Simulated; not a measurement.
Input and command of a calculation (plane waves; scalar-relativistic PAW potentials unless the input names others):

```yaml
crystal:
  lattice:
    - [2.7470382589, 0.0, 0.0]
    - [0.0, 2.7470382589, 0.0]
    - [0.0, 0.0, 7.5081853003]
  atoms:
    - { symbol: Al, position: [0.0, 0.0, 0.5] }
    - { symbol: Al, position: [0.5, 0.5, 0.2237641301] }
    - { symbol: Al, position: [0.5, 0.5, 0.7762358699] }
    - { symbol: Cu, position: [0.0, 0.0, 0.0] }
basis:
  ecutwfc: 500
kpoints:
  mp_grid: { grid: [16, 16, 6] }
hamiltonian:
  xc: r2scan
scf:
  occupations: { method: gaussian, width: 0.1 }
  max_iter: 3
output:
  forces: true
  eigenvalues: true
  stress: true
```

```bash
dft run input.yaml --threads 1 --pin off --max-ram 2560MiB --backend cpu --events-out ev --progress --plain --runs-dir out
```

Abridged log:
```
Pseudopotentials: kind: paw
Pseudopotential: Al, paw, valence charge 3, recommended cutoff 500 eV (meta_gga)
Pseudopotential: Cu, paw, valence charge 19, recommended cutoff 500 eV (meta_gga)
Functional definition: r2SCAN
Crystal: 4 atoms, lattice volume = 56.658 Å³
Basis set: ecut = 500 eV, 1403 PW (Γ), exchange–correlation on 96×96×240 points (64 copies of the dense FFT grid, shifted against one another)
Bands: 18, of which v1, the nominal top of the filled ones, is band 14 counted from 1 (13 counted from 0)
Symmetry: 16 space group operations
Space group: P4/mmm (ITA 123), of the structure as read, at distance tolerance 3.8e-5 Å
k-points: 180 of 1536
Initial density: superposition of atomic densities (neutral atoms: chi_scale 0, normalization atom), corrected by the library's trained network
Initial wavefunctions: pseudopotential atomic-orbital guess
Functional: x = r2scan, c = r2scan; τ floored in thin density (d = 2e-4 eV/Å³)
SCF iter   1: F=—  HF=-8252.827115 eV  |F-HF|=—  |Δ(HF+E_count)|=         —  Δρ=2.18e-2  dr2=2.83e-1  dr2_τ=1.76e-2  ethr=1.77e-3  ⟨swp⟩=3.8  Hψ=35300  notcnv=0
SCF iter   2: F=—  HF=-8252.848714 eV  |F-HF|=—  |Δ(HF+E_count)|=   2.16e-2  Δρ=1.74e-2  dr2=8.92e-2  dr2_τ=9.96e-4  ethr=1.01e-3  ⟨swp⟩=3.3  Hψ=21182  notcnv=0
SCF iter   3: F=—  HF=-8252.822689 eV  |F-HF|=—  |Δ(HF+E_count)|=   2.60e-2  Δρ=3.77e-3  dr2=3.69e-2  dr2_τ=1.47e-4  ethr=3.19e-4  ⟨swp⟩=3.6  Hψ=21767  notcnv=0
```

What is wrong with this input?

The fault is too few SCF iterations (scf.max_iter: not typed → 3, the first being the value of the sound run). Setting it back cures it. The log, from which this was withheld above, says: «Error: did not converge after 3 iterations: dr2 = 3.69e-2 (threshold 1.00e-7), under the density mixer `msr1`, which `scf.mixing.algorithm: auto` chose by the deck's other keys (type `scf.mixing.algorithm: msr1` to keep it); raise `scf.max_iter`, which need not help a stalled SCF, or adjust the mixing (`scf.mixing`) or, under a smearing, its width (`scf.occupations.width` …» The run stopped without converging. A reference run on usual settings, whose relaxation ended at this geometry, converged, and the end of its own relaxation has pressure 3.45 GPa, largest force 0.001 eV/Å, no gap on the mesh (its cell was held, or driven to that pressure on purpose).

Time: 7.3 s on 1 thread of AMD EPYC 9R45 96-Core Processor (Zen 5), on a shared host, peak memory 0.59 GiB.